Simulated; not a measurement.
# Fixed-spin-moment curve of FeSi2 (P4/mmm)

```
CELL_PARAMETERS angstrom
2.68400 0.00000 0.00000
0.00000 2.68400 0.00000
0.00000 0.00000 5.12800
ATOMIC_POSITIONS crystal
Fe 0.00000 0.00000 0.00000
Si 0.50000 0.50000 0.27000
Si 0.50000 0.50000 0.73000
```

The source of the geometry is a structure as deposited in COD; atoms and cell stay fixed.

Common settings: PBE, 11×11×6 k mesh, Fermi–Dirac smearing of 0.03 eV. PAW means the program on its default frozen-core files; LAPW is all-electron LAPW. Site moments are integrated in spheres about the atoms, whose radii differ between the methods. Start moments of the first PAW run (μB): Fe1 3.

Each run fixes M = N↑ − N↓ with two Fermi levels; the holding field B = (E_F↑ − E_F↓)/2μB is the slope of the free energy against M over μB. Energies count from each method's free run. The held moment starts spread evenly over Fe1.

The free PAW run: The moments died out: the run ends unmagnetised.

```csv
M (μB/cell),ΔF PAW (meV/cell),ΔF LAPW (meV/cell),"B, PAW (T)","largest site moment, PAW (μB)","pressure, PAW (GPa)"
0.00,0.0,–,–,0.00,3.6
0.20,+3.9,–,+1732,0.21,3.8
0.40,+48.6,–,+4888,0.37,4.5
0.60,+112.0,+111.1,+5971,0.54,?
0.90,+224.0,+222.5,+6684,0.82,6.6
1.20,+343.0,–,+7132,1.09,8.5
1.60,+557.4,+554.0,+12180,1.40,?
```

Problem. Fill in "pressure, PAW (GPa)" for the row "1.60".

Solution. 11.6.

Problem. Fill in "pressure, PAW (GPa)" for the row "0.60".

Solution. 5.1.

Problem. Check μB·B = dF/dM between M = 1.20 and 1.60 μB with the PAW numbers.

Solution. ΔF/ΔM = +214.4 meV / 0.40 = +536.1 meV per μB, which is +9262 T with μB = 0.05788 meV/T. The mean of the two holding fields is +9656 T. The slope equals the mean of B over the step, so the two agree where B(M) is nearly straight between its ends, and here they lie within a tenth of each other.

Separate runs put a uniform field on the spins (g = 2):

```csv
field (T),M PAW (μB/cell),M LAPW (μB/cell)
200,0.102,0.143
1000,0.181,–
3000,0.225,0.225
```

The runs typed with the search for lower states off end where their start leads. None of this fixes the real material's magnetic order: only patterns that fit the cell were computed, at zero temperature, with a functional that can overstate moments.

Cost: 18 timed runs behind this (inputs of 3 atoms) took 1.8 to 52 s of wall time each (median 5.5 s), on 2 threads of Arm Neoverse V2. Launch command: `dft run input.yaml --threads 2 --pin off --max-ram 6144MiB --backend cpu --events-out ev --progress --plain --runs-dir out`. The hosts were shared, so the times are rough. The program was a development build.
